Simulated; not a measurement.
# GeSe (Pnma): further runs

The runs below take GeSe through single point, equation of state, band structure, with BPBE, PBE.

Everything below comes from runs of the program. Logs are shortened: lines on timing, memory, paths and dates and some standing lists are left out, and cuts for length are marked.

### Step 1. The crystal as given

The structure is orthorhombic, space group Pnma (No. 62). Conventional cell: a = 10.790 Å, b = 3.820 Å, c = 4.380 Å, α = 90.00°, β = 90.00°, γ = 90.00°. Se (site symmetry m) has 3 Ge at 2.54 to 2.58 Å as nearest neighbours. Ge (site symmetry m) has 3 Se at 2.54 to 2.58 Å as nearest neighbours.

### Step 2. Single point, BPBE, 21.21 Å³/atom (volume scaled by 0.94)

Input file input.yaml:

```yaml
crystal:
  lattice:
    - [10.569734113, 0.0, 0.0]
    - [0.0, 3.7420189353, 0.0]
    - [0.0, 0.0, 4.2905871562]
  atoms:
    - { symbol: Se, position: [0.148, 0.25, 0.503] }
    - { symbol: Se, position: [0.648, 0.25, 0.997] }
    - { symbol: Se, position: [0.352, 0.75, 0.003] }
    - { symbol: Se, position: [0.852, 0.75, 0.497] }
    - { symbol: Ge, position: [0.879, 0.25, 0.106] }
    - { symbol: Ge, position: [0.379, 0.25, 0.394] }
    - { symbol: Ge, position: [0.621, 0.75, 0.606] }
    - { symbol: Ge, position: [0.121, 0.75, 0.894] }
hamiltonian:
  xc: { exchange: b88, correlation: pbe }
  pseudopotentials: { kind: paw }
kpoints:
  mp_grid: { grid: [3, 7, 6] }
scf:
  occupations: { method: fermi_dirac, width: 0.05 }
output:
  forces: true
  stress: true
  eigenvalues: true
```

Potentials or basis: built-in PAW.

Started as:

```
dft run input.yaml --threads 2 --pin off --max-ram 5120MiB --backend cpu --events-out ev --progress --plain --runs-dir out
```

Standard output:

```text
Warning: RAYON_NUM_THREADS=2 ignored (pool sized by the plan → 2); use --threads N
Engine: dft, x86_64-unknown-linux-gnu
Pseudopotentials: kind: paw
Pseudopotential: Se, paw, valence charge 16, recommended cutoff 420 eV (normal), Se.paw
Pseudopotential: Ge, paw, valence charge 14, recommended cutoff 420 eV (normal), Ge.paw
Functional definition: unnamed
  exchange = b88_x
  correlation = pbe_c
Crystal: 8 atoms, lattice volume = 169.702 Å³
Basis set: ecut = 420 eV, 3317 PW (Γ), exchange–correlation on 144×54×60 points (8 copies of the dense FFT grid, shifted against one another)
Bands: 72, of which v1, the nominal top of the filled ones, is band 60 counted from 1 (59 counted from 0)
Symmetry: 8 space group operations
Space group: Pnma (ITA 62), of the structure as read, at distance tolerance 5.5e-5 Å
k-points: 32 of 126
Non-local potential: Se, projectors of the file, l = 0: 2, l = 1: 2, l = 2: 3, l = 3: 1
Non-local potential: Ge, projectors of the file, l = 0: 2, l = 1: 2, l = 2: 3, l = 3: 1
PAW form: soft (Blöchl's): semilocal exchange-correlation on the pseudo side does not see the compensation charge
PAW frozen core: Se, regenerated for the run's functional, and the local potential with it (the file was generated under x = pbe(κ = 0.804, μ = 0.2195149727645171), c = pbe(β = 0.06672455060314922))
PAW frozen core: Ge, regenerated for the run's functional, and the local potential with it (the file was generated under x = pbe(κ = 0.804, μ = 0.2195149727645171), c = pbe(β = 0.06672455060314922))
PAW one-centre angular grid: Se, 590 points (default); XC on 64 Gauss nodes
PAW one-centre angular grid: Ge, 590 points (default); XC on 64 Gauss nodes
Initial density: superposition of atomic densities (neutral atoms: chi_scale 0, normalization atom), corrected by the library's trained network
Initial wavefunctions: pseudopotential atomic-orbital guess
Functional: x = b88, c = pbe(β = 0.06672455060314922)
SCF iter   1: F=—  HF=-39142.914824 eV  |F-HF|=—  |Δ(HF+E_count)|=         —  Δρ=1.81e-3  dr2=5.67e-3  ethr=1.77e-3  ⟨swp⟩=6.1  Hψ=8161  notcnv=0  defer=3
preconditioner: auto → Resta (q_TF=auto, 2.575 Å⁻¹)  ε∞=2.8  [insulator: Δε(μ)=0.506 eV  Ē_g=19.000 eV  σ=0.050 eV  W_gap=0.99  n_scr=56 (ndim 8)  ℏωp=25.5 eV  f_vac=0.000  D(μ)=0.01/eV (n_scr^D=0)  ε∞_Penn≈2.8]
SCF iter   2: F=—  HF=-39142.911875 eV  |F-HF|=—  |Δ(HF+E_count)|=   2.95e-3  Δρ=9.83e-4  dr2=1.11e-3  ethr=4.73e-6  ⟨swp⟩=2.0  Hψ=4576  notcnv=0  defer=32
SCF iter   3: F=—  HF=-39142.911914 eV  |F-HF|=—  |Δ(HF+E_count)|=   3.89e-5  Δρ=4.81e-4  dr2=2.81e-4  ethr=9.22e-7  ⟨swp⟩=2.0  Hψ=3380  notcnv=0  defer=16
automatic band count: iteration 3 solves 71 bands in place of 72: the levels show a gap, and the empty bands left out lie too high to hold charge; the band table lists the bands solved (type scf.n_extra_bands for more)
SCF iter   4: F=—  HF=-39142.912055 eV  |F-HF|=—  |Δ(HF+E_count)|=   1.41e-4  Δρ=1.13e-4  dr2=1.80e-5  ethr=2.35e-7  ⟨swp⟩=2.0  Hψ=2700  notcnv=0  defer=16
SCF iter   5: F=—  HF=-39142.912067 eV  |F-HF|=—  |Δ(HF+E_count)|=   1.22e-5  Δρ=3.04e-5  dr2=1.35e-6  ethr=1.50e-8  ⟨swp⟩=2.0  Hψ=4107  notcnv=0  defer=16
SCF iter   6: F=—  HF=-39142.912067 eV  |F-HF|=—  |Δ(HF+E_count)|=   6.57e-7  Δρ=9.45e-6  dr2=1.15e-7  ethr=1.13e-9  ⟨swp⟩=2.5  Hψ=4050  notcnv=0  defer=16
SCF iter   7: F=-39142.912068 eV  HF=-39142.912068 eV  |F-HF|=2.55e-9  |Δ(HF+E_count)|=   1.20e-7  Δρ=1.75e-6  dr2=4.17e-9  ethr=8.33e-11  ⟨swp⟩=7.2  Hψ=8189  notcnv=0
SCF 1 converged in 7 iterations: F = -39142.912068 eV  dr2 = 4.17e-9
SCF converged after 7 iterations
Free energy (F): -39142.912068 eV
Harris-Foulkes:  -39142.912068 eV  (|F-HF|=2.55e-9)
Internal energy: -39142.911953 eV  (E = F + TS)
E sigma→0 (E₀):  -39142.912010 eV
Entropy (-TS):   -0.000115 eV (-0.014 meV/atom)
Fermi energy:    10.110667 eV
--- Per-component energies (eV) ---
  E_band       = -1963.397548
  E_kinetic    = 921.982206
  E_local      = -18204.928075  (includes V_loc(G=0)·N_el)
  E_nonlocal   = -722.660786
  E_hartree    = 8525.691713
  E_xc         = -726.018183
  E_vxc        = -657.591337  (∫ρ·V_xc dr)
  E_paw        = -15786.998797  (= ΣΔE_a)
  E_vpaw       = -351.578564  (= ΣTr[D̂ρ^β])
  E_aug_tail   = -0.001104  (compensation charges beyond the density's cutoff)
  E_ewald      = -13149.339489
  E_core_change = -0.639439  (= ΣΔE_core)
  E_smearing   = -0.000115  (= −TS)
  E_closure    = 0.000000  (closes the sum)
  Σ components = -39142.912068   (vs F -39142.912068, Δ=0.00e0)
--- Forces (eV/Å), atoms counted from 1 ---
  atom   1  Se    -0.52019222     0.00000000    -0.26199191
  atom   2  Se    -0.52019222     0.00000000     0.26199191
  atom   3  Se     0.52019222     0.00000000    -0.26199191
  atom   4  Se     0.52019222     0.00000000     0.26199191
  atom   5  Ge     0.57526980     0.00000000    -0.28227653
  atom   6  Ge     0.57526980     0.00000000     0.28227653
  atom   7  Ge    -0.57526980     0.00000000    -0.28227653
  atom   8  Ge    -0.57526980     0.00000000     0.28227653
  max |Σ_I F_I| component: 4.44e-16 eV/Å
--- Stress (GPa, compression-positive) ---
        8.573020       0.000000       0.000000
        0.000000       7.863812      -0.000000
        0.000000      -0.000000       6.744395
  P = ⅓ Tr σ = 7.7271 GPa (77.271 kbar)
--- Band table (eV; the first three rows and the last of 32) ---
  k-point 0: bands = ["-38.0484", "-38.0483", "-38.0481", "-38.0480", "-38.0468", "-38.0467", "-38.0462", "-38.0461", "-38.0133", "-38.0129", "-38.0127", "-38.0124", "-38.0063", "-38.0060", "-38.0060", "-38.0057", "-37.9961", "-37.9960", "-37.9953", "-37.9951", "-14.8576", "-14.8528", "-14.8503", "-14.8501", "-14.8481", "-14.8480", "-14.8471", "-14.8458", "-14.8222", "-14.8210", "-14.8155", "-14.8136", "-14.8133", "-14.8116", "-14.7949", "-14.7924", "-14.7910", "-14.7908", "-14.7880", "-14.7868", "-5.3803", "-4.9562", "-3.7457", "-3.0148", "1.3844", "2.1041", "3.6229", "4.2454", "4.5171", "5.5273", "5.7439", "5.9608", "6.0839", "6.5819", "7.5544", "7.7372", "8.3380", "8.6367", "8.8876", "9.7310", "10.3430", "12.3317", "12.4630", "12.6547", "12.8513", "13.2169", "13.3875", "14.2206", "14.9365", "15.4089", "15.8156"]
  k-point 1: bands = ["-38.0484", "-38.0482", "-38.0482", "-38.0480", "-38.0468", "-38.0467", "-38.0463", "-38.0462", "-38.0132", "-38.0129", "-38.0127", "-38.0124", "-38.0063", "-38.0060", "-38.0059", "-38.0057", "-37.9961", "-37.9959", "-37.9954", "-37.9952", "-14.8570", "-14.8524", "-14.8506", "-14.8504", "-14.8487", "-14.8480", "-14.8474", "-14.8462", "-14.8211", "-14.8197", "-14.8153", "-14.8138", "-14.8131", "-14.8119", "-14.7946", "-14.7924", "-14.7911", "-14.7906", "-14.7886", "-14.7871", "-5.2310", "-4.8146", "-3.7399", "-3.0883", "0.8892", "1.9127", "2.9824", "3.6820", "4.2336", "5.8839", "6.2590", "6.4385", "6.7419", "6.8778", "7.6282", "8.1848", "8.3306", "8.3800", "9.1737", "9.6395", "10.4941", "11.9598", "12.4546", "12.5203", "12.6971", "12.7568", "13.7219", "13.7973", "14.1530", "15.0576", "15.4712"]
  k-point 2: bands = ["-38.0483", "-38.0482", "-38.0482", "-38.0480", "-38.0467", "-38.0466", "-38.0464", "-38.0463", "-38.0131", "-38.0128", "-38.0127", "-38.0125", "-38.0062", "-38.0061", "-38.0059", "-38.0058", "-37.9959", "-37.9958", "-37.9955", "-37.9954", "-14.8553", "-14.8515", "-14.8513", "-14.8511", "-14.8500", "-14.8483", "-14.8481", "-14.8470", "-14.8185", "-14.8169", "-14.8146", "-14.8144", "-14.8131", "-14.8126", "-14.7939", "-14.7921", "-14.7918", "-14.7899", "-14.7898", "-14.7879", "-4.8164", "-4.4205", "-3.8518", "-3.3743", "0.3717", "1.5693", "1.6770", "2.8153", "4.5771", "6.2889", "6.7441", "7.1764", "7.4325", "7.6933", "7.7143", "8.1013", "8.1683", "9.2643", "9.3586", "9.8436", "10.9292", "11.1620", "11.4400", "11.8458", "12.2518", "12.8010", "13.0766", "13.0821", "13.6401", "14.2130", "14.8772"]
  k-point 31: bands = ["-38.0484", "-38.0484", "-38.0484", "-38.0484", "-38.0459", "-38.0459", "-38.0459", "-38.0459", "-38.0128", "-38.0128", "-38.0127", "-38.0127", "-38.0062", "-38.0062", "-38.0061", "-38.0061", "-37.9954", "-37.9954", "-37.9954", "-37.9954", "-14.8591", "-14.8591", "-14.8579", "-14.8579", "-14.8417", "-14.8417", "-14.8406", "-14.8406", "-14.8191", "-14.8191", "-14.8169", "-14.8169", "-14.8076", "-14.8076", "-14.8035", "-14.8035", "-14.7861", "-14.7861", "-14.7845", "-14.7845", "-3.4422", "-3.4422", "-3.3262", "-3.3262", "1.3827", "1.3827", "1.7114", "1.7114", "4.2023", "4.2023", "4.6266", "4.6266", "5.3923", "5.3923", "5.9156", "5.9156", "7.7840", "7.7840", "8.3349", "8.3349", "12.2573", "12.2573", "12.8509", "12.8509", "14.6749", "14.6749", "14.9221", "14.9221", "16.3879", "16.3879", "17.1369"]
```

Wall time 3.3 s (2 threads of AMD EPYC 9B45 (Zen 5), shared host); peak memory 0.69 GiB.

What came out:

* Free energy: -39142.9121 eV
* Pressure: 7.7 GPa
* Largest force: 0.641 eV/Å
* Band gap on the k mesh: 0.50 eV, indirect (least direct gap 0.61 eV)

Caveat: odd divisions of the mesh miss points on the zone boundary, where band edges often lie, so the gap on the mesh can be too wide; the PAW data sets come from PBE, with cores solved anew for the run's functional, which leaves a small shift of forces and pressure.

(Part 1 of 2 ends here.)
